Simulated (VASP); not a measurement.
Runs of VASP 6.6.1 on TaSe2. It takes space group P-3m1 (No. 164, trigonal). The conventional cell has a = 3.510 Å, b = 3.510 Å, c = 6.600 Å, α = 90.00°, β = 90.00°, γ = 120.00°. Ta (site symmetry -3m) is surrounded by 6 Se at 2.60 Å. Se (site symmetry 3m) has 3 Ta at 2.60 Å as nearest neighbours. The cell is a database's computed one.

```csv
task,level,potentials or basis,spin,U,cell,k mesh,cutoff (eV),smearing,LDAUTYPE,hund's J,other keys,mesh quality,gap on the mesh (eV),pressure (GPa),largest force (eV/Å)
single point,PBEsol,"VASP PAW PBE potentials, release 64 (Ta, Se)",off,-,as given,9 × 9 × 4,500,gaussian 0.05 eV,-,-,-,not flagged,none,-2.9,0.02
electric field gradients,PBE+D3(BJ),"VASP PAW PBE potentials, release 64 (Ta_pv, Se)","SOC, no magnetisation",-,as given,6 × 6 × 2,520,gaussian 0.01 eV,-,-,k = 6 × 6 × 2,coarse,-,-1.1,(a)
single point,PBE+D3+U,"VASP PAW PBE potentials, release 64 (Ta_pv, Se)",off,Ta d U = 6.2 eV,cell strained at random at fixed volume,9 × 9 × 4,520,gaussian 0.01 eV,-,-,-,not flagged,none,5.3,1.12
atomic charges,PBE+TS-HI+U,"VASP PAW PBE potentials, release 64 (Ta_pv, Se)",off,Ta d U = 5 eV,as given,9 × 9 × 4,520,fermi-dirac 0.02 eV,-,-,-,not flagged,none,(c),0.74
electrostatic potential,PBE+TS+U,"VASP PAW PBE potentials, release 54 (Ta_pv, Se)",off,"Ta d U = 2 eV, J = 1.0 eV",as given,9 × 9 × 4,520,gaussian 0.05 eV,2,1,-,not flagged,none,(b),0.44
```

Fill in the values left out.

(a) 0.31; (b) 0.6; (c) 3.4.

Caveats: some runs use coarse meshes; U without spin polarisation on a metal has little footing (some runs); the PAW data sets were made with another functional, which shifts forces and pressure a little (some runs); this functional lacks dispersion, which binds the layers, so the pressure and a relaxed spacing across them are unreliable (some runs); pairwise dispersion overbinds metals, which lowers pressure and volume (some runs); atom-pairwise D2, TS and ULG terms overbind metals (some runs).

A k mesh can miss the band edges, and rows without SOC leave out spin-orbit coupling on Se, Ta.

A gap of «none» marks a metal or a gap under the smearing width.

The runs don't all hold the same shells in valence.

Cost: 5 timed runs behind this (inputs of 3 atoms) took 53 s to 4 min of wall time each (median 3.3 min), on one MPI rank of Intel Xeon Platinum 8375C (Ice Lake). Of these: PBEsol single point, 53 s; PBE+D3+U single point, 4 min. The times give a sense of scale, and aren't a controlled comparison. The hosts were shared with other jobs.
